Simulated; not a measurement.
## Equilibrium volume of Rh by functional

```cif
data_structure
_symmetry_space_group_name_H-M 'P 1'
_symmetry_Int_Tables_number 1
_cell_length_a 2.6892
_cell_length_b 2.6892
_cell_length_c 2.6892
_cell_angle_alpha 60.000
_cell_angle_beta 60.000
_cell_angle_gamma 60.000
_cell_volume 13.75
loop_
_atom_site_label
_atom_site_type_symbol
_atom_site_fract_x
_atom_site_fract_y
_atom_site_fract_z
_atom_site_occupancy
Rh1 Rh 0.00000 0.00000 0.00000 1
```

The runs use the primitive cell with vectors (0.000, 1.902, 1.902), (1.902, 0.000, 1.902), (1.902, 1.902, 0.000) Å, to which the k mesh refers.

The geometry is COD entry 9008482, unchecked; take it as a test cell.

All-electron LAPW, scalar-relativistic.

The runs use a Γ-centred 16×16×16 k mesh, Fermi–Dirac smearing of 0.08 eV, basis error target 1 meV/atom, no spin polarisation.

With PBE, a Birch–Murnaghan fit over five volumes gives V0 = 14.06 Å³/atom, B0 = 255.8 GPa and B0′ = 5.15. At the listed cell (13.75 Å³/atom) the functionals give these pressures:

| functional | P (GPa) |
| --- | --- |
| PBE | 5.98 |
| LDA | -10.97 |
| PBEsol | -4.89 |
| r²SCAN | -0.36 |

(1) Taking the stiffness at this cell, B = B0 + B0′P = 286.6 GPa, to hold for all functionals, estimate each one's zero-pressure volume for this shape.

(2) A second LDA run at V/V(cell) = 0.96 gives 0.83 GPa. Use both LDA points to improve its estimate.

## Answers

(1) Murnaghan's form from the cell, V0 = V (1 − B0′P/B)^(−1/B0′), gives LDA 13.28, PBEsol 13.53, r²SCAN 13.73 Å³/atom, against 14.06 for PBE; in length, LDA -1.9 %, PBEsol -1.3 %, r²SCAN -0.8 % from PBE. Each functional's own stiffness differs, by 20 to 30 % at times, and the shifts of volume are uncertain by as much.

(2) The mean modulus over that step is −ΔP/Δln V = 289 GPa. A Murnaghan curve with the same B0′ through both points has B0 = 316 GPa and V0 = 13.24 Å³/atom, which replaces the first estimate of 13.28.

Timing: 14 timed runs behind this took 8.8 to 16 s of wall time each (median 9.9 s), on one thread of Intel Xeon Platinum 8488C (Sapphire Rapids), where recorded. Launch command of the longest: `dft run input.yaml --threads 1 --pin off --max-ram 2048MiB --backend cpu --events-out ev --progress --plain --runs-dir out`. Some hosts were shared with other jobs. The program was a development build.
